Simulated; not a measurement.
A relaxation computed with an electronic-structure code, from input to last step.

```yaml
crystal:
  lattice:
    - [6.236674, 0.0, 0.0]
    - [0.0, 7.48657, 0.0]
    - [-0.148897, 0.0, 9.666904]
  atoms:
    - { symbol: Ca, position: [0.595171, 0.5, 0.180818] }
    - { symbol: Ca, position: [0.404829, 0.5, 0.819182] }
    - { symbol: Ca, position: [0.413713, 0.0, 0.679544] }
    - { symbol: Ca, position: [0.586287, 0.0, 0.320456] }
    - { symbol: C, position: [0.5, 0.895361, 0.0] }
    - { symbol: C, position: [0.5, 0.39549, 0.5] }
    - { symbol: C, position: [0.068885, 0.5, 0.06842] }
    - { symbol: C, position: [0.5, 0.104639, 0.0] }
    - { symbol: C, position: [0.5, 0.60451, 0.5] }
    - { symbol: C, position: [0.935264, 0.0, 0.568697] }
    - { symbol: C, position: [0.931115, 0.5, 0.93158] }
    - { symbol: C, position: [0.064736, 0.0, 0.431303] }
    - { symbol: O, position: [0.451844, 0.180401, 0.886477] }
    - { symbol: O, position: [0.548156, 0.180401, 0.113523] }
    - { symbol: O, position: [0.548156, 0.819599, 0.113523] }
    - { symbol: O, position: [0.45159, 0.680235, 0.612545] }
    - { symbol: O, position: [0.271428, 0.5, 0.052114] }
    - { symbol: O, position: [0.45159, 0.319765, 0.612545] }
    - { symbol: O, position: [0.973309, 0.5, 0.181904] }
    - { symbol: O, position: [0.962583, 0.0, 0.318292] }
    - { symbol: O, position: [0.54841, 0.319765, 0.387455] }
    - { symbol: O, position: [0.54841, 0.680235, 0.387455] }
    - { symbol: O, position: [0.037417, 0.0, 0.681708] }
    - { symbol: O, position: [0.026691, 0.5, 0.818096] }
    - { symbol: O, position: [0.728572, 0.5, 0.947886] }
    - { symbol: O, position: [0.268167, 0.0, 0.446664] }
    - { symbol: O, position: [0.731833, 0.0, 0.553336] }
    - { symbol: O, position: [0.451844, 0.819599, 0.886477] }
basis:
  ecutwfc: 420
kpoints:
  mp_grid: { grid: [4, 4, 2] }
hamiltonian:
  xc: pbe
  dispersion: d3bj
scf:
  occupations: { method: gaussian, width: 0.02 }
output:
  forces: true
  stress: true
  eigenvalues: true
relax:
  adjacent_minimum: "off"
  f_tol: 0.02
  max_steps: 70
  cell: { stress_tol: 0.1 }
```

```bash
dft run input.yaml --threads 4 --pin off --max-ram 9216MiB --backend cpu --events-out ev --progress --plain --runs-dir out
```

Method: DFT PBE+D3(BJ), scalar-relativistic, plane waves, PAW.

Of 7 frames 7 are shown, positions in Å and forces in eV/Å; the SCF threshold varies from step to step. Steps run on the plane waves of an earlier cell, with a Pulay correction in the pressure. The basis is chosen afresh for the last frame, the zero of the energies, and can be on the way; energy and pressure step there, also at an unchanged geometry.

```xyz
28
Lattice="6.2367 0.0000 0.0000 0.0000 7.4866 0.0000 -0.1489 0.0000 9.6669" Properties=species:S:1:pos:R:3:forces:R:3 pbc="T T T" step=1 free_energy_over_end_meV_per_atom=1.39 pressure_GPa=-1.47
Ca    3.6850    3.7433    1.7479   -0.0250    0.0000   -0.0290
Ca    2.4028    3.7433    7.9190    0.0250    0.0000    0.0290
Ca    2.4790    0.0000    6.5691   -0.0110    0.0000   -0.0190
Ca    3.6088    0.0000    3.0978    0.0110    0.0000    0.0190
C     3.1183    6.7032    0.0000    0.0000   -0.2350    0.0000
C     3.0439    2.9609    4.8335    0.0000   -0.2340    0.0000
C     0.4194    3.7433    0.6614    0.0710    0.0000    0.2450
C     3.1183    0.7834    0.0000    0.0000    0.2350    0.0000
C     3.0439    4.5257    4.8335    0.0000    0.2340    0.0000
C     5.7483    0.0000    5.4975   -0.0750    0.0000    0.2550
C     5.6684    3.7433    9.0055   -0.0710    0.0000   -0.2450
C     0.3395    0.0000    4.1694    0.0750    0.0000   -0.2550
O     2.6860    1.3506    8.5695    0.0650   -0.1190    0.2520
O     3.4018    1.3506    1.0974   -0.0650   -0.1190   -0.2520
O     3.4018    6.1360    1.0974   -0.0650    0.1190   -0.2520
O     2.7252    5.0926    5.9214    0.0610   -0.1140   -0.2410
O     1.6850    3.7433    0.5038   -0.2440    0.0000    0.0610
O     2.7252    2.3939    5.9214    0.0610    0.1140   -0.2410
O     6.0431    3.7433    1.7584    0.1040    0.0000   -0.2800
O     5.9559    0.0000    3.0769    0.1480    0.0000    0.2900
O     3.3626    2.3939    3.7455   -0.0610    0.1140    0.2410
O     3.3626    5.0926    3.7455   -0.0610   -0.1140    0.2410
O     0.1319    0.0000    6.5900   -0.1480    0.0000   -0.2900
O     0.0447    3.7433    7.9085   -0.1040    0.0000    0.2800
O     4.4027    3.7433    9.1631    0.2440    0.0000   -0.0610
O     1.6060    0.0000    4.3179   -0.2230    0.0000   -0.0520
O     4.4818    0.0000    5.3490    0.2230    0.0000    0.0520
O     2.6860    6.1360    8.5695    0.0650    0.1190    0.2520
28
Lattice="6.2073 0.0000 0.0146 0.0000 7.4262 0.0000 -0.1255 0.0000 9.6002" Properties=species:S:1:pos:R:3:forces:R:3 pbc="T T T" step=2 free_energy_over_end_meV_per_atom=-0.80 pressure_GPa=-0.12
Ca    3.6647    3.7131    1.7431   -0.0080    0.0000   -0.0010
Ca    2.4171    3.7131    7.8717    0.0080    0.0000    0.0010
Ca    2.4715    0.0000    6.5327   -0.0090    0.0000   -0.0120
Ca    3.6103    0.0000    3.0821    0.0090    0.0000    0.0120
C     3.1036    6.6437    0.0073    0.0000   -0.0750    0.0000
C     3.0409    2.9314    4.8074    0.0000   -0.0830    0.0000
C     0.4146    3.7131    0.6641    0.0390    0.0000    0.0940
C     3.1036    0.7825    0.0073    0.0000    0.0750    0.0000
C     3.0409    4.4948    4.8074    0.0000    0.0830    0.0000
C     5.7295    0.0000    5.4782   -0.0500    0.0000    0.0990
C     5.6672    3.7131    8.9507   -0.0390    0.0000   -0.0940
C     0.3523    0.0000    4.1366    0.0500    0.0000   -0.0990
O     2.6876    1.3479    8.5154    0.0220   -0.0620    0.1120
O     3.3942    1.3479    1.0994   -0.0220   -0.0620   -0.1120
O     3.3942    6.0783    1.0994   -0.0220    0.0620   -0.1120
O     2.7151    5.0600    5.8898    0.0270   -0.0620   -0.1020
O     1.6775    3.7131    0.5133   -0.1150    0.0000    0.0350
O     2.7151    2.3662    5.8898    0.0270    0.0620   -0.1020
O     6.0053    3.7131    1.7696    0.0460    0.0000   -0.0950
O     5.9446    0.0000    3.0600    0.0570    0.0000    0.0870
O     3.3667    2.3662    3.7250   -0.0270    0.0620    0.1020
O     3.3667    5.0600    3.7250   -0.0270   -0.0620    0.1020
O     0.1372    0.0000    6.5548   -0.0570    0.0000   -0.0870
O     0.0766    3.7131    7.8452   -0.0460    0.0000    0.0950
O     4.4043    3.7131    9.1015    0.1150    0.0000   -0.0350
O     1.6152    0.0000    4.2876   -0.1120    0.0000   -0.0240
O     4.4666    0.0000    5.3272    0.1120    0.0000    0.0240
O     2.6876    6.0783    8.5154    0.0220    0.0620    0.1120
28
Lattice="6.2165 0.0000 0.0237 0.0000 7.4287 0.0000 -0.1117 0.0000 9.6041" Properties=species:S:1:pos:R:3:forces:R:3 pbc="T T T" step=3 free_energy_over_end_meV_per_atom=-0.79 pressure_GPa=0.03
Ca    3.6661    3.7144    1.7450    0.0020    0.0000    0.0060
Ca    2.4387    3.7144    7.8828   -0.0020    0.0000   -0.0060
Ca    2.4805    0.0000    6.5367   -0.0120    0.0000    0.0040
Ca    3.6243    0.0000    3.0911    0.0120    0.0000   -0.0040
C     3.1083    6.6468    0.0118    0.0000    0.0020    0.0000
C     3.0524    2.9330    4.8139    0.0000   -0.0080    0.0000
C     0.4113    3.7144    0.6663    0.0060    0.0000    0.0240
C     3.1083    0.7820    0.0118    0.0000   -0.0020    0.0000
C     3.0524    4.4957    4.8139    0.0000    0.0080    0.0000
C     5.7459    0.0000    5.4898   -0.0160    0.0000    0.0280
C     5.6935    3.7144    8.9614   -0.0060    0.0000   -0.0240
C     0.3590    0.0000    4.1380    0.0160    0.0000   -0.0280
O     2.7010    1.3461    8.5265   -0.0010    0.0060   -0.0040
O     3.4038    1.3461    1.1013    0.0010    0.0060    0.0040
O     3.4038    6.0826    1.1013    0.0010   -0.0060    0.0040
O     2.7268    5.0598    5.8949    0.0010    0.0030    0.0060
O     1.6735    3.7144    0.5215    0.0110    0.0000    0.0170
O     2.7268    2.3689    5.8949    0.0010   -0.0030    0.0060
O     6.0066    3.7144    1.7764   -0.0080    0.0000   -0.0070
O     5.9606    0.0000    3.0721   -0.0060    0.0000    0.0020
O     3.3780    2.3689    3.7328   -0.0010   -0.0030   -0.0060
O     3.3780    5.0598    3.7328   -0.0010    0.0030   -0.0060
O     0.1442    0.0000    6.5557    0.0060    0.0000   -0.0020
O     0.0982    3.7144    7.8514    0.0080    0.0000    0.0070
O     4.4313    3.7144    9.1063   -0.0110    0.0000   -0.0170
O     1.6205    0.0000    4.2884    0.0080    0.0000   -0.0050
O     4.4843    0.0000    5.3394   -0.0080    0.0000    0.0050
O     2.7010    6.0826    8.5265   -0.0010   -0.0060   -0.0040
28
Lattice="6.2184 0.0000 0.0300 0.0000 7.4269 0.0000 -0.1020 0.0000 9.6059" Properties=species:S:1:pos:R:3:forces:R:3 pbc="T T T" step=4 free_energy_over_end_meV_per_atom=-0.79 pressure_GPa=0.03
Ca    3.6657    3.7135    1.7481   -0.0010    0.0000    0.0020
Ca    2.4507    3.7135    7.8878    0.0010    0.0000   -0.0020
Ca    2.4836    0.0000    6.5411   -0.0040    0.0000    0.0010
Ca    3.6328    0.0000    3.0948    0.0040    0.0000   -0.0010
C     3.1092    6.6450    0.0150    0.0000    0.0080    0.0000
C     3.0582    2.9319    4.8179    0.0000    0.0000    0.0000
C     0.4100    3.7135    0.6677    0.0080    0.0000    0.0040
C     3.1092    0.7819    0.0150    0.0000   -0.0080    0.0000
C     3.0582    4.4950    4.8179    0.0000    0.0000    0.0000
C     5.7518    0.0000    5.4972   -0.0170    0.0000    0.0060
C     5.7064    3.7135    8.9682   -0.0080    0.0000   -0.0040
C     0.3646    0.0000    4.1387    0.0170    0.0000   -0.0060
O     2.7105    1.3460    8.5318   -0.0040    0.0070   -0.0090
O     3.4059    1.3460    1.1041    0.0040    0.0070    0.0090
O     3.4059    6.0809    1.1041    0.0040   -0.0070    0.0090
O     2.7354    5.0589    5.8998   -0.0030    0.0050    0.0090
O     1.6726    3.7135    0.5263    0.0070    0.0000    0.0070
O     2.7354    2.3680    5.8998   -0.0030   -0.0050    0.0090
O     6.0043    3.7135    1.7821   -0.0110    0.0000    0.0060
O     5.9686    0.0000    3.0790   -0.0120    0.0000   -0.0090
O     3.3810    2.3680    3.7361    0.0030   -0.0050   -0.0090
O     3.3810    5.0589    3.7361    0.0030    0.0050   -0.0090
O     0.1478    0.0000    6.5568    0.0120    0.0000    0.0090
O     0.1121    3.7135    7.8537    0.0110    0.0000   -0.0060
O     4.4438    3.7135    9.1095   -0.0070    0.0000   -0.0070
O     1.6262    0.0000    4.2897    0.0020    0.0000    0.0030
O     4.4902    0.0000    5.3461   -0.0020    0.0000   -0.0030
O     2.7105    6.0809    8.5318   -0.0040   -0.0070   -0.0090
28
Lattice="6.2184 0.0000 0.0300 0.0000 7.4269 0.0000 -0.1020 0.0000 9.6059" Properties=species:S:1:pos:R:3:forces:R:3 pbc="T T T" step=5 free_energy_over_end_meV_per_atom=0.02 pressure_GPa=-0.06
Ca    3.6657    3.7135    1.7481   -0.0010    0.0000    0.0020
Ca    2.4507    3.7135    7.8878    0.0010    0.0000   -0.0020
Ca    2.4836    0.0000    6.5411   -0.0040    0.0000    0.0010
Ca    3.6328    0.0000    3.0948    0.0040    0.0000   -0.0010
C     3.1092    6.6450    0.0150    0.0000    0.0100    0.0000
C     3.0582    2.9319    4.8179    0.0000    0.0020    0.0000
C     0.4100    3.7135    0.6677    0.0080    0.0000    0.0030
C     3.1092    0.7819    0.0150    0.0000   -0.0100    0.0000
C     3.0582    4.4950    4.8179    0.0000   -0.0020    0.0000
C     5.7518    0.0000    5.4972   -0.0160    0.0000    0.0040
C     5.7064    3.7135    8.9682   -0.0080    0.0000   -0.0030
C     0.3646    0.0000    4.1387    0.0160    0.0000   -0.0040
O     2.7105    1.3460    8.5318   -0.0040    0.0070   -0.0100
O     3.4059    1.3460    1.1041    0.0040    0.0070    0.0100
O     3.4059    6.0809    1.1041    0.0040   -0.0070    0.0100
O     2.7354    5.0589    5.8998   -0.0030    0.0050    0.0100
O     1.6726    3.7135    0.5263    0.0070    0.0000    0.0070
O     2.7354    2.3680    5.8998   -0.0030   -0.0050    0.0100
O     6.0043    3.7135    1.7821   -0.0110    0.0000    0.0070
O     5.9686    0.0000    3.0790   -0.0120    0.0000   -0.0100
O     3.3810    2.3680    3.7361    0.0030   -0.0050   -0.0100
O     3.3810    5.0589    3.7361    0.0030    0.0050   -0.0100
O     0.1478    0.0000    6.5568    0.0120    0.0000    0.0100
O     0.1121    3.7135    7.8537    0.0110    0.0000   -0.0070
O     4.4438    3.7135    9.1095   -0.0070    0.0000   -0.0070
O     1.6262    0.0000    4.2897    0.0020    0.0000    0.0030
O     4.4902    0.0000    5.3461   -0.0020    0.0000   -0.0030
O     2.7105    6.0809    8.5318   -0.0040   -0.0070   -0.0100
28
Lattice="6.2168 0.0000 0.0411 0.0000 7.4237 0.0000 -0.0848 0.0000 9.5973" Properties=species:S:1:pos:R:3:forces:R:3 pbc="T T T" step=6 free_energy_over_end_meV_per_atom=-0.08 pressure_GPa=-0.01
Ca    3.6629    3.7119    1.7516   -0.0010    0.0000    0.0030
Ca    2.4692    3.7119    7.8867    0.0010    0.0000   -0.0030
Ca    2.4881    0.0000    6.5411    0.0000    0.0000    0.0040
Ca    3.6440    0.0000    3.0973    0.0000    0.0000   -0.0040
C     3.1084    6.6420    0.0205    0.0000    0.0000    0.0000
C     3.0660    2.9303    4.8192    0.0000   -0.0010    0.0000
C     0.4083    3.7119    0.6692   -0.0010    0.0000    0.0010
C     3.1084    0.7817    0.0205    0.0000    0.0000    0.0000
C     3.0660    4.4935    4.8192    0.0000    0.0010    0.0000
C     5.7576    0.0000    5.5036    0.0000    0.0000    0.0020
C     5.7238    3.7119    8.9692    0.0010    0.0000   -0.0010
C     0.3745    0.0000    4.1348    0.0000    0.0000   -0.0020
O     2.7224    1.3460    8.5300   -0.0010   -0.0010   -0.0010
O     3.4097    1.3460    1.1083    0.0010   -0.0010    0.0010
O     3.4097    6.0777    1.1083    0.0010    0.0010    0.0010
O     2.7446    5.0576    5.9013    0.0000   -0.0010    0.0010
O     1.6713    3.7119    0.5317   -0.0020    0.0000    0.0010
O     2.7446    2.3661    5.9013    0.0000    0.0010    0.0010
O     5.9980    3.7119    1.7930    0.0020    0.0000   -0.0030
O     5.9783    0.0000    3.0852    0.0040    0.0000    0.0030
O     3.3874    2.3661    3.7371    0.0000    0.0010   -0.0010
O     3.3874    5.0576    3.7371    0.0000   -0.0010   -0.0010
O     0.1537    0.0000    6.5532   -0.0040    0.0000   -0.0030
O     0.1341    3.7119    7.8454   -0.0020    0.0000    0.0030
O     4.4608    3.7119    9.1067    0.0020    0.0000   -0.0010
O     1.6356    0.0000    4.2883   -0.0010    0.0000   -0.0010
O     4.4965    0.0000    5.3501    0.0010    0.0000    0.0010
O     2.7224    6.0777    8.5300   -0.0010    0.0010   -0.0010
28
Lattice="6.2168 0.0000 0.0411 0.0000 7.4237 0.0000 -0.0848 0.0000 9.5973" Properties=species:S:1:pos:R:3:forces:R:3 pbc="T T T" step=7 free_energy_over_end_meV_per_atom=0.00 pressure_GPa=-0.01
Ca    3.6629    3.7119    1.7516   -0.0010    0.0000    0.0030
Ca    2.4692    3.7119    7.8867    0.0010    0.0000   -0.0030
Ca    2.4881    0.0000    6.5411    0.0000    0.0000    0.0040
Ca    3.6440    0.0000    3.0973    0.0000    0.0000   -0.0040
C     3.1084    6.6420    0.0205    0.0000    0.0000    0.0000
C     3.0660    2.9303    4.8192    0.0000    0.0000    0.0000
C     0.4083    3.7119    0.6692   -0.0010    0.0000    0.0010
C     3.1084    0.7817    0.0205    0.0000    0.0000    0.0000
C     3.0660    4.4935    4.8192    0.0000    0.0000    0.0000
C     5.7576    0.0000    5.5036    0.0000    0.0000    0.0010
C     5.7238    3.7119    8.9692    0.0010    0.0000   -0.0010
C     0.3745    0.0000    4.1348    0.0000    0.0000   -0.0010
O     2.7224    1.3460    8.5300   -0.0010   -0.0010   -0.0010
O     3.4097    1.3460    1.1083    0.0010   -0.0010    0.0010
O     3.4097    6.0777    1.1083    0.0010    0.0010    0.0010
O     2.7446    5.0576    5.9013   -0.0010   -0.0010    0.0020
O     1.6713    3.7119    0.5317   -0.0020    0.0000    0.0010
O     2.7446    2.3661    5.9013   -0.0010    0.0010    0.0020
O     5.9980    3.7119    1.7930    0.0020    0.0000   -0.0030
O     5.9783    0.0000    3.0852    0.0040    0.0000    0.0030
O     3.3874    2.3661    3.7371    0.0010    0.0010   -0.0020
O     3.3874    5.0576    3.7371    0.0010   -0.0010   -0.0020
O     0.1537    0.0000    6.5532   -0.0040    0.0000   -0.0030
O     0.1341    3.7119    7.8454   -0.0020    0.0000    0.0030
O     4.4608    3.7119    9.1067    0.0020    0.0000   -0.0010
O     1.6356    0.0000    4.2883   -0.0010    0.0000   -0.0010
O     4.4965    0.0000    5.3501    0.0010    0.0000    0.0010
O     2.7224    6.0777    8.5300   -0.0010    0.0010   -0.0010
```

The run took 2.8 min on 4 threads of Arm Neoverse V1 (shared host), peak memory 1.7 GiB.